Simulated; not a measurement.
Crystal: CrB2.

```
CELL_PARAMETERS angstrom
2.97000 0.00000 0.00000
-1.48500 2.57210 0.00000
0.00000 0.00000 3.07000
ATOMIC_POSITIONS crystal
Cr 0.00000 0.00000 0.00000
B 0.66667 0.33333 0.50000
B 0.33333 0.66667 0.50000
```

Base run:

```yaml
Program: an electronic-structure code
Functional: r2SCAN
Potentials_or_basis: all-electron LAPW, scalar-relativistic
Cutoff: 294 eV (chosen from the basis error)
Basis_error_allowed: 0.002 eV/atom
k_mesh: 10 × 10 × 9
Occupations: fermi-dirac, width 0.05 eV
Spin: collinear spin, ferromagnetic start
Starting_moments: "[3.0, 0.0, 0.0] μB"
```

Its results: pressure 1.4 GPa; net moment 2.03 μB per cell; site moments Cr +2.14; B -0.05 μB.

Task: The run is repeated on the same cell with these changes: functional from r2SCAN to PBEsol. What comes out?

Result: Pressure -11.4 GPa; net moment 1.15 μB per cell; site moments Cr +1.15; B -0.01 μB.

Caveats: a cell with one magnetic atom can't hold antiferromagnetic order, which such compounds often take.

Wall times with 3 atoms in the input: PBEsol band structure, 9.5 s; r2SCAN band structure, 12 s. They ran on 4 threads of AMD EPYC 7R43 (Zen 3). This isn't a like-for-like benchmark. The hosts were shared with other jobs. The program was a development build.
